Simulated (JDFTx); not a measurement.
# NaH (Fm-3m) in JDFTx: further runs

Runs on NaH. Level: LDA. Tasks: equation of state.

All numbers are computed with JDFTx 1.7.0 (patched build); they aren't measurements. Logs are shortened: lines on timing, memory, paths and dates and some standing lists are left out, and cuts for length are marked. The log counts tension as positive stress, the text compression.

## (1) The structure

It takes space group Fm-3m (No. 225, cubic). Conventional cell: a = 4.880 Å, b = 4.880 Å, c = 4.880 Å, α = 90.00°, β = 90.00°, γ = 90.00°. Na (site symmetry m-3m) is surrounded by 6 H at 2.44 Å. Around H (site symmetry m-3m) lie 6 Na at 2.44 Å.

## (2) Equation of state, LDA, 13.66 Å³/atom (volume scaled by 0.94)

Contents of NaH.in:

```
lattice \
    0.0000000000     4.5168046848     4.5168046848 \
    4.5168046848     0.0000000000     4.5168046848 \
    4.5168046848     4.5168046848     0.0000000000
coords-type Cartesian
ion Na     0.0000000000     0.0000000000     0.0000000000 1
ion H      4.5168046848     4.5168046848     4.5168046848 1

ion-species pseudo/Na.upf
ion-species pseudo/H.upf
elec-cutoff 44 352
elec-ex-corr lda-PW
kpoint-folding 9 9 9
elec-smearing Fermi 0.0018374661
elec-n-bands 10
electronic-SCF nIterations 100 energyDiffThreshold 1e-09
electronic-minimize nIterations 30 energyDiffThreshold 1e-7
forces-output-coords Cartesian

dump-name run.$VAR
dump End Ecomponents EigStats BandEigs Kpoints Forces Stress ElecDensity Dtot KEdensity
```

Potentials or basis: PseudoDojo-SR-LDA-0.4.1-standard with smoothed tails.

Started as:

```console
$ jdftx -c 1 -i NaH.in -o NaH.out
```

Log:

```text
*************** JDFTx 1.7.0 (patched build) ***************

[... 5 lines left out ...]
Found 48 point-group symmetries of the bravais lattice
Found 48 space-group symmetries with basis
Applied RMS atom displacement 3.65503e-16 bohrs to make symmetries exact.

---------- Initializing the Grid ----------
R =
[            0       4.5168       4.5168  ]
[       4.5168            0       4.5168  ]
[       4.5168       4.5168            0  ]
unit cell volume = 184.299
G =
[  -0.695534   0.695534   0.695534  ]
[   0.695534  -0.695534   0.695534  ]
[   0.695534   0.695534  -0.695534  ]
Minimum fftbox size, Smin = [  56  56  56  ]
Chosen fftbox size, S = [  56  56  56  ]

---------- Initializing tighter grid for wavefunction operations ----------
R =
[            0       4.5168       4.5168  ]
[       4.5168            0       4.5168  ]
[       4.5168       4.5168            0  ]
unit cell volume = 184.299
G =
[  -0.695534   0.695534   0.695534  ]
[   0.695534  -0.695534   0.695534  ]
[   0.695534   0.695534  -0.695534  ]
Minimum fftbox size, Smin = [  40  40  40  ]
Chosen fftbox size, S = [  40  40  40  ]

---------- Exchange Correlation functional ----------
Initalized Slater LDA exchange.
Initalized Perdew-Wang LDA correlation.

---------- Setting up pseudopotentials ----------
Width of ionic core gaussian charges (only for fluid interactions / plotting) set to 0

Reading pseudopotential file 'pseudo/Na.upf':
  'Na' pseudopotential, 'SLA  PW   NOGX NOGC' functional
  Generated using ONCVPSP code by D. R. Hamann
  9 valence electrons, 3 orbitals, 4 projectors, 1001 radial grid points, with lMax = 1
    2S    l: 0   occupation:  2.0   eigenvalue: -2.070187
    2P    l: 1   occupation:  6.0   eigenvalue: -1.059373
    3S    l: 0   occupation:  1.0   eigenvalue: -0.103610
  Core radius for overlap checks: 1.48 bohrs.

Reading pseudopotential file 'pseudo/H.upf':
  'H' pseudopotential, 'SLA  PW   NOGX NOGC' functional
  Generated using ONCVPSP code by D. R. Hamann
  1 valence electrons, 1 orbitals, 3 projectors, 1001 radial grid points, with lMax = 1
    1S    l: 0   occupation:  1.0   eigenvalue: -0.233459
  Core radius for overlap checks: 0.96 bohrs.

Initialized 2 species with 2 total atoms.

Folded 1 k-points by 9x9x9 to 729 k-points.

---------- Setting up k-points, bands, fillings ----------
Reduced to 35 k-points under symmetry.
Computing the number of bands and number of electrons
Calculating initial fillings.
nElectrons:  10.000000   nBands: 10   nStates: 35

----- Setting up reduced wavefunction bases (one per k-point) -----
average nbasis = 2569.099 , ideal nbasis = 2569.194

---------- Setting up ewald sum ----------
Optimum gaussian width for ewald sums = 2.051455 bohr.
Real space sum over 1331 unit cells with max indices [  5  5  5  ]
Reciprocal space sum over 2197 terms with max indices [  6  6  6  ]

---------- Allocating electronic variables ----------
Initializing wave functions:  linear combination of atomic orbitals
Note: number of bands (10) exceeds available atomic orbitals (6)
Na pseudo-atom occupations:   s ( 2 1 )  p ( 6 )
H pseudo-atom occupations:   s ( 1 )
	FillingsUpdate:  mu: +0.147965621  nElectrons: 10.000000
LCAOMinimize: Iter:   0  F: -46.1871669791898540  |grad|_K:  2.684e-03  alpha:  1.000e+00
	FillingsUpdate:  mu: +0.100000000  nElectrons: 10.000000
LCAOMinimize: Iter:   1  F: -46.1960429195932250  |grad|_K:  3.526e-05  alpha:  6.882e-01  linmin:  2.203e-01  cgtest: -3.629e-01
	FillingsUpdate:  mu: +0.100000000  nElectrons: 10.000000
LCAOMinimize: Iter:   2  F: -46.1960444761158726  |grad|_K:  1.346e-05  alpha:  8.344e-01  linmin:  4.757e-04  cgtest:  3.840e-01
LCAOMinimize: Encountered beta<0, resetting CG.
	FillingsUpdate:  mu: +0.100000000  nElectrons: 10.000000
LCAOMinimize: Iter:   3  F: -46.1960446922490533  |grad|_K:  3.095e-07  alpha:  6.821e-01  linmin: -7.591e-04  cgtest:  2.279e-03
	FillingsUpdate:  mu: +0.100000000  nElectrons: 10.000000
LCAOMinimize: Iter:   4  F: -46.1960446924107018  |grad|_K:  2.252e-08  alpha:  9.635e-01  linmin:  1.022e-03  cgtest: -7.639e-03
LCAOMinimize: Converged (|Delta F|<1.000000e-06 for 2 iters).

-------- Electronic minimization -----------
Will mix electronic density at each iteration.
	FillingsUpdate:  mu: +0.100000000  nElectrons: 10.000000
	FillingsUpdate:  mu: +0.100000000  nElectrons: 10.000000
SCF: Cycle:  0   F: -46.204598932874148   dF: -8.554e-03   |Residual|: 2.373e-02   |deigs|: 1.300e-01
	FillingsUpdate:  mu: +0.100000000  nElectrons: 10.000000
SCF: Cycle:  1   F: -46.204849841854795   dF: -2.509e-04   |Residual|: 9.464e-03   |deigs|: 4.368e-03
	FillingsUpdate:  mu: +0.100000000  nElectrons: 10.000000
SCF: Cycle:  2   F: -46.204898715153483   dF: -4.887e-05   |Residual|: 1.299e-03   |deigs|: 1.488e-03
	FillingsUpdate:  mu: +0.100000000  nElectrons: 10.000000
SCF: Cycle:  3   F: -46.204898909459693   dF: -1.943e-07   |Residual|: 2.395e-04   |deigs|: 1.306e-04
	FillingsUpdate:  mu: +0.100000000  nElectrons: 10.000000
SCF: Cycle:  4   F: -46.204898935743813   dF: -2.628e-08   |Residual|: 5.270e-05   |deigs|: 1.245e-04
	FillingsUpdate:  mu: +0.100000000  nElectrons: 10.000000
SCF: Cycle:  5   F: -46.204898936771912   dF: -1.028e-09   |Residual|: 2.317e-05   |deigs|: 4.507e-05
	FillingsUpdate:  mu: +0.100000000  nElectrons: 10.000000
SCF: Cycle:  6   F: -46.204898936858022   dF: -8.611e-11   |Residual|: 2.424e-06   |deigs|: 6.219e-05
	FillingsUpdate:  mu: +0.100000000  nElectrons: 10.000000
SCF: Cycle:  7   F: -46.204898936867650   dF: -9.628e-12   |Residual|: 9.441e-07   |deigs|: 6.417e-05
SCF: Converged (|Delta E|<1.000000e-09 for 2 iters).

Setting wave functions to eigenvectors of Hamiltonian

# Stress tensor in Cartesian coordinates [Eh/a0^3]:
[  4.71019e-05            0            0  ]
[            0  4.71019e-05            0  ]
[            0            0  4.71019e-05  ]

# Ionic positions in cartesian coordinates:
ion Na   0.000000000000000   0.000000000000000   0.000000000000000 1
ion H   4.516804684800001   4.516804684800001   4.516804684800001 1

# Forces in Cartesian coordinates:
force Na  -0.000000000000000  -0.000000000000000   0.000000000000000 1
force H   0.000000000000000   0.000000000000000  -0.000000000000000 1

# Energy components:
   Eewald =      -21.8945642776948084
       EH =       18.1697284217013930
     Eloc =      -48.7988450780783367
      Enl =      -14.9476889878419552
      Exc =       -7.0154236111260904
       KE =       28.2818945961721511
-------------------------------------
     Etot =      -46.2048989368676501
       TS =        0.0000000000000000
-------------------------------------
        F =      -46.2048989368676501

IonicMinimize: Iter:   0  F: -46.204898936867650  |grad|_K:  4.305e-42
IonicMinimize: Converged (|grad|_K<1.000000e-04).

#--- Lowdin population analysis ---
# oxidation-state Na +0.576
# oxidation-state H -0.552

Dumping 'run.eigStats' ...
	eMin: -1.796745 at state 0 ( [ +0.000000 +0.000000 +0.000000 ] spin 0 )
	HOMO: +0.026923 at state 33 ( [ +0.111111 +0.444444 -0.333333 ] spin 0 )
	mu  : +0.100000
	LUMO: +0.165861 at state 9 ( [ +0.000000 +0.111111 -0.444444 ] spin 0 )
	eMax: +0.706325 at state 22 ( [ +0.000000 +0.333333 -0.333333 ] spin 0 )
	HOMO-LUMO gap: +0.138938
	Optical gap  : +0.167239 at state 9 ( [ +0.000000 +0.111111 -0.444444 ] spin 0 )
Done!
[note: mu as printed may lie anywhere between the filled and the empty levels]
```

It took 15 s on 1 thread of Intel Xeon 6975P-C (Granite Rapids), shared host; peak memory 0.09 GiB.

What came out:

```yaml
Free_energy: -1257.2994 eV
Pressure: -1.4 GPa
Band_gap_on_the_k_mesh: 3.78 eV, indirect (least direct gap 4.55 eV)
Loewdin_charges: Na +0.58; H -0.55 e
```

Caveat: an odd mesh through Γ misses points on the zone boundary, where band edges often lie.

## (3) Equation of state, LDA, 13.95 Å³/atom (volume scaled by 0.96)

Contents of NaH.in:

```
lattice \
    0.0000000000     4.5486142164     4.5486142164 \
    4.5486142164     0.0000000000     4.5486142164 \
    4.5486142164     4.5486142164     0.0000000000
coords-type Cartesian
ion Na     0.0000000000     0.0000000000     0.0000000000 1
ion H      4.5486142164     4.5486142164     4.5486142164 1

ion-species pseudo/Na.upf
ion-species pseudo/H.upf
elec-cutoff 44 352
elec-ex-corr lda-PW
kpoint-folding 9 9 9
elec-smearing Fermi 0.0018374661
elec-n-bands 10
electronic-SCF nIterations 100 energyDiffThreshold 1e-09
electronic-minimize nIterations 30 energyDiffThreshold 1e-7
forces-output-coords Cartesian

dump-name run.$VAR
dump End Ecomponents EigStats BandEigs Kpoints Forces Stress
```

Potentials or basis: PseudoDojo-SR-LDA-0.4.1-standard with smoothed tails.

Started as:

```console
$ jdftx -c 1 -i NaH.in -o NaH.out
```

Wall time 15 s (1 thread of Intel Xeon 6975P-C (Granite Rapids), shared host); peak memory 0.09 GiB.

Results (log left out):

```yaml
Free_energy: -1257.2935 eV
Pressure: -1.8 GPa
Band_gap_on_the_k_mesh: 3.74 eV, indirect (least direct gap 4.50 eV)
Loewdin_charges: Na +0.57; H -0.55 e
```

Caveat: an odd mesh through Γ misses points on the zone boundary, where band edges often lie.

## (4) Equation of state, LDA, 14.24 Å³/atom (volume scaled by 0.98)

NaH.in, as its differences from that of step 3:

```diff
@@ -1,8 +1,8 @@
 lattice \
-    0.0000000000     4.5486142164     4.5486142164 \
-    4.5486142164     0.0000000000     4.5486142164 \
-    4.5486142164     4.5486142164     0.0000000000
+    0.0000000000     4.5799849609     4.5799849609 \
+    4.5799849609     0.0000000000     4.5799849609 \
+    4.5799849609     4.5799849609     0.0000000000
 coords-type Cartesian
 ion Na     0.0000000000     0.0000000000     0.0000000000 1
-ion H      4.5486142164     4.5486142164     4.5486142164 1
+ion H      4.5799849609     4.5799849609     4.5799849609 1
```

Started as:

```console
$ jdftx -c 1 -i NaH.in -o NaH.out
```

Run time: 14 s. Hardware: 1 thread of Intel Xeon 6975P-C (Granite Rapids), shared host; peak memory 0.09 GiB.

Results (log left out):

* Free energy: -1257.2862 eV
* Pressure: -2.2 GPa
* Band gap on the k mesh: 3.71 eV, indirect (least direct gap 4.46 eV)
* Loewdin charges: Na +0.57; H -0.55 e

Caveat: an odd mesh through Γ misses points on the zone boundary, where band edges often lie.

## (5) Equation of state, LDA, 14.53 Å³/atom

NaH.in, as its differences from that of step 4:

```diff
@@ -1,8 +1,8 @@
 lattice \
-    0.0000000000     4.5799849609     4.5799849609 \
-    4.5799849609     0.0000000000     4.5799849609 \
-    4.5799849609     4.5799849609     0.0000000000
+    0.0000000000     4.6109317441     4.6109317441 \
+    4.6109317441     0.0000000000     4.6109317441 \
+    4.6109317441     4.6109317441     0.0000000000
 coords-type Cartesian
 ion Na     0.0000000000     0.0000000000     0.0000000000 1
-ion H      4.5799849609     4.5799849609     4.5799849609 1
+ion H      4.6109317441     4.6109317441     4.6109317441 1
```

Started as:

```console
$ jdftx -c 1 -i NaH.in -o NaH.out
```

Wall time 14 s (1 thread of Intel Xeon 6975P-C (Granite Rapids), shared host); peak memory 0.09 GiB.

The run converged. Its results:

* Free energy: -1257.2774 eV
* Pressure: -2.6 GPa
* Band gap on the k mesh: 3.67 eV, indirect (least direct gap 4.42 eV)
* Loewdin charges: Na +0.57; H -0.55 e

Caveat: an odd mesh through Γ misses points on the zone boundary, where band edges often lie.

## (6) Equation of state, LDA, 14.82 Å³/atom (volume scaled by 1.02)

NaH.in, as its differences from that of step 5:

```diff
@@ -1,8 +1,8 @@
 lattice \
-    0.0000000000     4.6109317441     4.6109317441 \
-    4.6109317441     0.0000000000     4.6109317441 \
-    4.6109317441     4.6109317441     0.0000000000
+    0.0000000000     4.6414686058     4.6414686058 \
+    4.6414686058     0.0000000000     4.6414686058 \
+    4.6414686058     4.6414686058     0.0000000000
 coords-type Cartesian
 ion Na     0.0000000000     0.0000000000     0.0000000000 1
-ion H      4.6109317441     4.6109317441     4.6109317441 1
+ion H      4.6414686058     4.6414686058     4.6414686058 1
```

Potentials or basis: PseudoDojo-SR-LDA-0.4.1-standard with smoothed tails.

Started as:

```console
$ jdftx -c 1 -i NaH.in -o NaH.out
```

Wall time 13 s (1 thread of Intel Xeon 6975P-C (Granite Rapids), shared host); peak memory 0.09 GiB.

Results (log left out):

* Free energy: -1257.2674 eV
* Pressure: -2.9 GPa
* Band gap on the k mesh: 3.64 eV, indirect (least direct gap 4.37 eV)
* Loewdin charges: Na +0.57; H -0.55 e

Caveat: an odd mesh through Γ misses points on the zone boundary, where band edges often lie.

## (7) Equation of state, LDA, 15.11 Å³/atom (volume scaled by 1.04)

NaH.in, as its differences from that of step 6:

```diff
@@ -1,8 +1,8 @@
 lattice \
-    0.0000000000     4.6414686058     4.6414686058 \
-    4.6414686058     0.0000000000     4.6414686058 \
-    4.6414686058     4.6414686058     0.0000000000
+    0.0000000000     4.6716088569     4.6716088569 \
+    4.6716088569     0.0000000000     4.6716088569 \
+    4.6716088569     4.6716088569     0.0000000000
 coords-type Cartesian
 ion Na     0.0000000000     0.0000000000     0.0000000000 1
-ion H      4.6414686058     4.6414686058     4.6414686058 1
+ion H      4.6716088569     4.6716088569     4.6716088569 1
```

Started as:

```console
$ jdftx -c 1 -i NaH.in -o NaH.out
```

Run time: 14 s. Hardware: 1 thread of Intel Xeon 6975P-C (Granite Rapids), shared host; peak memory 0.09 GiB.

It converged, with:

- Free energy: -1257.2563 eV
- Pressure: -3.2 GPa
- Band gap on the k mesh: 3.61 eV, indirect (least direct gap 4.33 eV)
- Loewdin charges: Na +0.57; H -0.54 e

Caveat: an odd mesh through Γ misses points on the zone boundary, where band edges often lie.

## (8) Equation of state, LDA, 15.40 Å³/atom (volume scaled by 1.06)

NaH.in, as its differences from that of step 7:

```diff
@@ -1,8 +1,8 @@
 lattice \
-    0.0000000000     4.6716088569     4.6716088569 \
-    4.6716088569     0.0000000000     4.6716088569 \
-    4.6716088569     4.6716088569     0.0000000000
+    0.0000000000     4.7013651296     4.7013651296 \
+    4.7013651296     0.0000000000     4.7013651296 \
+    4.7013651296     4.7013651296     0.0000000000
 coords-type Cartesian
 ion Na     0.0000000000     0.0000000000     0.0000000000 1
-ion H      4.6716088569     4.6716088569     4.6716088569 1
+ion H      4.7013651296     4.7013651296     4.7013651296 1
```

Started as:

```console
$ jdftx -c 1 -i NaH.in -o NaH.out
```

It took 15 s on 1 thread of Intel Xeon 6975P-C (Granite Rapids), shared host; peak memory 0.1 GiB.

The run converged. Its results:

```yaml
Free_energy: -1257.2442 eV
Pressure: -3.5 GPa
Band_gap_on_the_k_mesh: 3.57 eV, indirect (least direct gap 4.29 eV)
Loewdin_charges: Na +0.57; H -0.54 e
```

Caveat: an odd mesh through Γ misses points on the zone boundary, where band edges often lie.

## (9) Equation of state, LDA

Potentials or basis: PseudoDojo-SR-LDA-0.4.1-standard with smoothed tails.

No new run: the results of the series are fitted here.

What came out:

```
Equilibrium volume : 12.91 Å³/atom (rough: see the caveat)
Bulk modulus       : 27 GPa (rough)
```

Energy against volume, from the lowest point:
```csv
volume (Å³/atom),energy (meV/atom)
13.655,0.00
13.946,2.92
14.236,6.60
14.527,10.97
14.817,15.96
15.108,21.51
15.398,27.56
```

Caveat: the minimum lies near or beyond the end of the volumes run.
